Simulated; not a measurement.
A relaxation computed with an electronic-structure code, from input to last step.

```yaml
crystal:
  lattice:
    - [-1.8712728137, 1.8712728137, 6.3093945923]
    - [1.8712728137, -1.8712728137, 6.3093945923]
    - [1.8712728137, 1.8712728137, -6.3093945923]
  atoms:
    - { symbol: Tl, position: [0.0, 0.0, 0.0] }
    - { symbol: Ni, position: [0.75, 0.25, 0.5] }
    - { symbol: Ni, position: [0.25, 0.75, 0.5] }
    - { symbol: S, position: [0.3469917572, 0.3469917572, 0.0] }
    - { symbol: S, position: [0.6530082428, 0.6530082428, 0.0] }
basis:
  ecutwfc: 420
kpoints:
  mp_grid: { grid: [12, 12, 12] }
hamiltonian:
  xc: pbe
  dispersion: d3bj
scf:
  occupations: { method: gaussian, width: 0.1 }
output:
  forces: true
  stress: true
  eigenvalues: true
relax:
  adjacent_minimum: "off"
  f_tol: 0.02
  max_steps: 70
  cell: { stress_tol: 0.1 }
```

```bash
dft run input.yaml --threads 2 --pin off --max-ram 5120MiB --backend cpu --events-out ev --progress --plain --runs-dir out
```

Theory: DFT PBE+D3(BJ), scalar-relativistic, plane waves, PAW.

Of 4 frames 4 are shown, positions in Å and forces in eV/Å; the SCF threshold varies from step to step. Steps run on the plane waves of an earlier cell, with a Pulay correction in the pressure. The basis is chosen afresh for the last frame, the zero of the energies, and can be on the way; energy and pressure step there, also at an unchanged geometry.

```xyz
5
Lattice="-1.8713 1.8713 6.3094 1.8713 -1.8713 6.3094 1.8713 1.8713 -6.3094" Properties=species:S:1:pos:R:3:forces:R:3 pbc="T T T" step=1 free_energy_over_end_meV_per_atom=0.24 pressure_GPa=-0.05
Tl    0.0000    0.0000    0.0000    0.0000    0.0000    0.0000
Ni    0.0000    1.8713    3.1547    0.0000    0.0000    0.0000
Ni    1.8713    0.0000    3.1547    0.0000    0.0000    0.0000
S     0.0000    0.0000    4.3786    0.0000    0.0000   -0.0510
S     0.0000    0.0000    8.2402    0.0000    0.0000    0.0510
5
Lattice="-1.8737 1.8737 6.2960 1.8737 -1.8737 6.2960 1.8737 1.8737 -6.2960" Properties=species:S:1:pos:R:3:forces:R:3 pbc="T T T" step=2 free_energy_over_end_meV_per_atom=0.11 pressure_GPa=-0.04
Tl    0.0000    0.0000    0.0000    0.0000    0.0000    0.0000
Ni    0.0000    1.8737    3.1480    0.0000    0.0000    0.0000
Ni    1.8737    0.0000    3.1480    0.0000    0.0000    0.0000
S     0.0000    0.0000    4.3671    0.0000    0.0000   -0.0300
S     0.0000    0.0000    8.2250    0.0000    0.0000    0.0300
5
Lattice="-1.8786 1.8786 6.2577 1.8786 -1.8786 6.2577 1.8786 1.8786 -6.2577" Properties=species:S:1:pos:R:3:forces:R:3 pbc="T T T" step=3 free_energy_over_end_meV_per_atom=0.00 pressure_GPa=0.03
Tl    0.0000    0.0000    0.0000    0.0000    0.0000    0.0000
Ni    0.0000    1.8786    3.1288    0.0000    0.0000    0.0000
Ni    1.8786    0.0000    3.1288    0.0000    0.0000    0.0000
S     0.0000    0.0000    4.3384    0.0000    0.0000    0.0010
S     0.0000    0.0000    8.1770    0.0000    0.0000   -0.0010
5
Lattice="-1.8786 1.8786 6.2577 1.8786 -1.8786 6.2577 1.8786 1.8786 -6.2577" Properties=species:S:1:pos:R:3:forces:R:3 pbc="T T T" step=4 free_energy_over_end_meV_per_atom=0.00 pressure_GPa=0.03
Tl    0.0000    0.0000    0.0000    0.0000    0.0000    0.0000
Ni    0.0000    1.8786    3.1288    0.0000    0.0000    0.0000
Ni    1.8786    0.0000    3.1288    0.0000    0.0000    0.0000
S     0.0000    0.0000    4.3384    0.0000    0.0000    0.0010
S     0.0000    0.0000    8.1770    0.0000    0.0000   -0.0010
```

Time: 48 s on 2 threads of Arm Neoverse V2, with other jobs on the host, peak memory 0.67 GiB.

Spin–orbit coupling is left out, which can shift energies with elements as heavy as these. Spin polarisation was left out, and a magnetic state may lie lower. An atom lies near a switch of its D3 coefficient C6 between reference coordination numbers, so the dispersion energy changes steeply there and can make or shift the minimum.